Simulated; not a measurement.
Density of states of ScGa3 (Pm-3m, a = 4.120 Å, b = 4.120 Å, c = 4.120 Å, α = 90.00°, β = 90.00°, γ = 90.00°), in states per eV and primitive cell, averaged over bins of 0.4 eV. The calculation used DFT PBE, scalar-relativistic, plane waves, PAW.

Settings: cutoff 420 eV, Γ-centred mesh 10×10×10 on the computed 4-atom cell, Gaussian smearing of 0.10 eV; no spin polarisation.

The cell is relaxed at this level. The states (both spins) are summed by tetrahedra on a 15×15×15 mesh at the self-consistent density. Energies are bin centres; the table starts no lower than −8 eV and ends at 6 eV, or lower where the solved bands end.

It is a metal at this level.

```csv
E − E_F (eV),total,Ga 4p,Sc 3d,Ga 4s,Sc 4s
-7.85,0.65,0.28,0.04,0.30,0.02
-7.45,0.74,0.32,0.05,0.32,0.03
-7.05,0.80,0.35,0.04,0.35,0.04
-6.65,1.10,0.46,0.05,0.53,0.03
-6.25,1.38,0.52,0.08,0.72,0.02
-5.85,1.32,0.44,0.13,0.71,0.01
-5.45,1.24,0.40,0.16,0.66,0.01
-5.05,1.02,0.36,0.13,0.50,0.01
-4.65,0.82,0.30,0.11,0.39,0.01
-4.25,0.72,0.28,0.11,0.32,0.01
-3.85,0.87,0.43,0.12,0.28,0.02
-3.45,1.29,0.78,0.17,0.27,0.04
-3.05,1.33,0.88,0.18,0.21,0.03
-2.65,1.56,1.10,0.23,0.17,0.03
-2.25,1.82,1.28,0.34,0.15,0.02
-1.85,2.36,1.60,0.57,0.14,0.01
-1.45,2.36,1.35,0.81,0.15,0.01
-1.05,1.65,0.86,0.63,0.11,0.01
-0.65,1.27,0.60,0.52,0.11,0.01
-0.25,1.71,0.73,0.65,0.27,0.02
0.15,1.41,0.61,0.46,0.28,0.02
0.55,1.76,0.73,0.63,0.32,0.02
0.95,2.24,0.89,0.88,0.36,0.03
1.35,1.71,0.59,0.86,0.16,0.03
1.75,2.94,0.72,1.75,0.28,0.08
2.15,5.58,0.84,4.13,0.32,0.14
2.55,3.47,0.52,2.30,0.41,0.10
2.95,3.46,0.74,1.79,0.55,0.19
3.35,3.20,0.73,1.53,0.69,0.09
3.75,2.94,1.00,1.14,0.50,0.08
4.15,1.96,0.81,0.57,0.23,0.14
4.55,1.96,0.93,0.46,0.24,0.11
4.95,2.14,1.15,0.41,0.21,0.15
```

The columns after the total are the Löwdin projections on the occupied valence shells of the potentials. The rest of the total lies in shells that are empty in the free atom, which aren't projected, and between the atoms.

Cost: 1 run of about 0.44 core-minutes, on Intel Xeon Platinum 8375C (Ice Lake) (shared hosts).